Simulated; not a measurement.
Strain and the gap of K2Se (Fm-3m)

K2Se (started from an entry of an open crystallographic database), relaxed with r2SCAN. It is cubic, Fm-3m (No. 225); conventional cell a = 7.681 Å, 37.76 Å³ an atom. K has 4 Se at 3.33 Å; Se has 8 K at 3.33 Å.

The axes x, y and z are those of this cell:
```
CELL_PARAMETERS angstrom
0.00000 3.84048 3.84048
3.84048 0.00000 3.84048
3.84048 3.84048 0.00000
ATOMIC_POSITIONS crystal
K 0.25000 0.25000 0.25000
K 0.75000 0.75000 0.75000
Se 0.00000 0.00000 0.00000
```

Unstrained: With PBE the valence top lies at X and the conduction bottom at Γ, 2.149 eV higher; the smallest vertical gap, at Γ, is 2.282 eV. The r2SCAN gap is indirect, 2.544 eV (X to Γ), below the direct gap of 2.677 eV at Γ. With HSE06 the valence top lies at X and the conduction bottom at Γ, 3.008 eV higher; the smallest vertical gap, at Γ, is 3.127 eV. Meshes: PBE 6×6×6, r2SCAN 6×6×6, HSE06 4×4×4. Strains are changes of length per length. After each strain the atoms were relaxed again with r2SCAN in this cell and within any symmetry left, so distortions that break it or need a larger cell weren't tested; points keep the names that they have in the unstrained zone. (Simulation; spin polarisation is off.)

Changes of the least gap in eV (an overlap counts as a negative gap):
```csv
strain,volume change (%),space group,PBE,r2SCAN,HSE06,"energy rise, r2SCAN (meV/atom)"
isotropic -5.29 % on every length,-15.0,Fm-3m,+0.365,+0.365,+0.413,63.2
"biaxial +3.89 % in x and y, z held",+7.9,I4/mmm,-0.195,-0.193,-0.223,13.6
uniaxial -3.98 % along x,-4.0,I4/mmm,+0.057,+0.061,+0.069,5.9
uniaxial -2.02 % along z,-2.0,I4/mmm,+0.029,+0.030,+0.035,1.5
```

Isotropic -5.29 % on every length. HSE06: the gap goes from 3.008 to 3.421 eV (+0.413 eV). Stress change with r2SCAN, compression positive: xx +4.11, yy +4.11, zz +4.11 GPa. For HSE06, dE_g/d ln V = -2.5 eV over this step.

Biaxial +3.89 % in x and y, z held. HSE06: the gap goes from 3.008 to 2.785 eV (-0.223 eV); the edges move from X → Γ to L → Γ. Stress change with r2SCAN, compression positive: xx -1.39, yy -1.39, zz -0.66 GPa.

Uniaxial -3.98 % along x, other directions held. HSE06: the gap goes from 3.008 to 3.077 eV (+0.069 eV). Stress change with r2SCAN, compression positive: xx +1.25, yy +0.52, zz +0.52 GPa.

Uniaxial -2.02 % along z, other directions held. HSE06: the gap goes from 3.008 to 3.043 eV (+0.035 eV). Stress change with r2SCAN, compression positive: xx +0.24, yy +0.24, zz +0.63 GPa.

The runs are scalar-relativistic, without spin-orbit coupling.

The meshes of the hybrids are coarse, so their gaps aren't converged to the digits shown.

Wall times with 3 atoms in the input: PBE single point (5 runs), 0.89 to 1.4 s each; r2SCAN single point (5 runs), 2 to 3.3 s each; HSE06 single point (5 runs), 23 to 33 s each. They ran on 4 threads of Arm Neoverse V2. Launch command: `dft run input.yaml --threads 4 --pin off --max-ram 4608MiB --backend cpu --events-out ev --progress --plain --runs-dir out`. Each time covers all that its run computed. The hosts were shared with other jobs. The program was a development build.
